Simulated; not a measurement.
A relaxed cell of AlBiO3 is given with its symmetry left out. It was relaxed at this level from a cell as deposited in COD.

Level of theory: DFT PBE, scalar-relativistic, plane waves, PAW. Cutoff 420 eV, Γ-centred mesh, Gaussian smearing, no spin polarisation.

```
Al Bi O
1.0
     2.71157    1.56552    4.49510
    -2.71157    1.56552    4.49510
     0.00000   -3.13105    4.49510
Al Bi O
2 2 6
Direct
  0.77847 0.77847 0.77847
  0.27847 0.27847 0.27847
  0.00374 0.00374 0.00374
  0.50374 0.50374 0.50374
  0.05091 0.57923 0.49115
  0.57923 0.49115 0.05091
  0.49115 0.05091 0.57923
  0.99115 0.07923 0.55091
  0.55091 0.99115 0.07923
  0.07923 0.55091 0.99115
```

Energies over the elements count from the elements' standard structures at the same level (O₂ as a molecule), with no fitted energy shifts.

(1) What space group does it have?

(2) What is its formation energy per atom?

(3) Is it a metal?

## Answers

(1) R3c (No. 161). Conventional cell: a = 5.423 Å, c = 13.485 Å. Al is surrounded by 6 O at 1.89–2.00 Å; around Bi lie 3 O at 2.33 Å and 3 O at 2.52 Å; O has 2 Al at 1.89–2.00 Å, 1 Bi at 2.33 Å and 1 Bi at 2.52 Å.

(2) −2.044 eV/atom. A negative formation energy is needed for stability but isn't enough: competing phases decide.

(3) No, the gap on the 6×6×6 mesh is 2.91 eV.

The last run used a 6×6×6 mesh for its 10-atom cell and Gaussian smearing of 0.02 eV. These runs have no spin–orbit coupling, which can matter for Bi. Kohn–Sham gaps at this level usually fall short of measured ones. The missing spin–orbit coupling can work the other way here. Symmetry constrained the relaxation, so the result can be a saddle point.

Wall time of the runs with 10 atoms in the input, where recorded: PBE single point, 13 s; PBE cell relaxation (2 runs), 1.7 min each. They ran on one thread of Intel Xeon at 2.7 GHz. Launch command: `dft run input.yaml --threads 1 --pin off --max-ram 2560MiB --backend cpu --events-out ev --progress --plain --runs-dir out`. Each time covers all that its run computed. The hosts were shared, so the times are rough. The program was a development build.
